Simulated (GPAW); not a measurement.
The system is TlBr.

```xyz
2
Lattice="3.9800 0.0000 0.0000 0.0000 3.9800 0.0000 0.0000 0.0000 3.9800" Properties=species:S:1:pos:R:3 pbc="T T T"
Tl    0.0000    0.0000    0.0000
Br    1.9900    1.9900    1.9900
```

Program: GPAW 26.7.0. Alike in all runs: task band structure; cell as given; k mesh 6 × 6 × 6; cutoff (eV) 600; smearing fermi-dirac 0.05 eV.

Question: Order these runs on this cell by their band gap on the k mesh, lowest first.
A. level PBE; potentials or basis GPAW PAW data sets (gpaw-data 1.2.1), pw; spin SOC, no magnetisation; band points 60; spin axis theta (degrees) 0; spin axis phi (degrees) 0
B. level LDA; potentials or basis the program's PAW data sets (release 1.2.1) made for this functional, pw; spin SOC, no magnetisation; band points 80; spin axis theta (degrees) 90; spin axis phi (degrees) 45
C. level mBEEF; potentials or basis GPAW PAW data sets (gpaw-data 1.2.1), pw; spin SOC, no magnetisation; band points 80; spin axis theta (degrees) 54.7; spin axis phi (degrees) 45
D. level LDA; potentials or basis JTH PAW 2.0, LDA, pw; spin off; band points 80; data set Br jth, Tl jth

Answer: B (0.89 eV), A (1.05 eV), C (1.51 eV), D (1.67 eV).

Caveats: spin-orbit coupling was added after a scalar SCF, so levels and gaps hold it while energy, forces, pressure and moments don't (some runs); this program's spin-orbit splittings come out too wide for heavy elements (some runs); the program truncates these outside data sets (some runs); spin-orbit coupling is left out, which as a rule narrows the gap of such compounds by several tenths of an eV (some runs).

A k mesh can miss the band edges.

Wall time of the runs with 2 atoms in the input: PBE band structure, 34 s on one thread of Intel Xeon at 2.6 GHz (Ice Lake); LDA band structure (2 runs), 41 to 54 s each on one thread of Intel Xeon at 2.6 GHz (Ice Lake); mBEEF band structure, 3.3 min on one thread of Arm Neoverse V1. Each time covers all that its run computed. The hosts were shared with other jobs.
